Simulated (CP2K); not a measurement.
**Rb2O under changes of volume**

One of the cells (25.515 Å³/atom); the others are scaled copies at fixed shape and fractional positions:

```
CELL_PARAMETERS angstrom
4.76590 0.00000 0.00000
2.38295 4.12739 0.00000
2.38295 1.37580 3.89134
ATOMIC_POSITIONS crystal
Rb 0.75000 0.75000 0.75000
Rb 0.25000 0.25000 0.25000
O 0.00000 0.00000 0.00000
```

| Quantity | Value |
| --- | --- |
| Program | CP2K 2026.2 |
| Functional | BLYP |
| Dispersion | D3 |
| Potentials or basis | GTH_POTENTIALS Rb GTH-BLYP-q9, O GTH-BLYP-q6; TZV2P-MOLOPT-PBE-GTH basis |
| Density cutoff | 8163 eV |
| k mesh | 7 × 7 × 7 |
| Occupations | fermi-dirac, width 0.0259 eV |
| Spin | no spin polarisation |

| volume (Å³/atom) | energy over the lowest point (meV/atom) | pressure (GPa) | gap on the mesh (eV) |
| --- | --- | --- | --- |
| 23.984 | 54.46 | 4.9 | 1.81 |
| 24.495 | 40.07 | 4.1 | 1.73 |
| 25.005 | 28.07 | 3.4 | 1.66 |
| 25.515 | ? | ? | ? |
| 26.025 | 10.40 | 2.2 | 1.52 |
| 26.536 | 4.36 | 1.6 | 1.45 |
| 27.046 | 0.00 | 1.1 | 1.39 |

Task: What does the run at 25.515 Å³/atom give?

Result: Energy over the lowest point 18.25 meV/atom; pressure 2.8 GPa; gap on the mesh 1.58 eV.

Worked out: A Birch-Murnaghan fit of order 3 (a polynomial in V^(-2/3)) to the other rows has no minimum within the range. It gives 18.24 meV/atom at 25.515 Å³/atom, against the run's 18.25, and -dE/dV = 2.8 GPa, against 2.8. A straight line through the other rows of the gap, of slope -3.5 eV per unit of ln V, gives 1.59 eV, against the run's 1.58.

Energies are extrapolated to zero smearing.

Spin-orbit coupling on Rb is left out.

Cost: 7 timed runs behind this (BLYP+D3 single point; inputs of 3 atoms) took 1.8 to 2.7 min of wall time each (median 1.9 min), on one thread of Arm Neoverse V2. Launch command: `OMP_NUM_THREADS=1 cp2k.psmp -i rb2o_eos.inp -o rb2o_eos.out`. The hosts were shared with other jobs, which can slow a run.
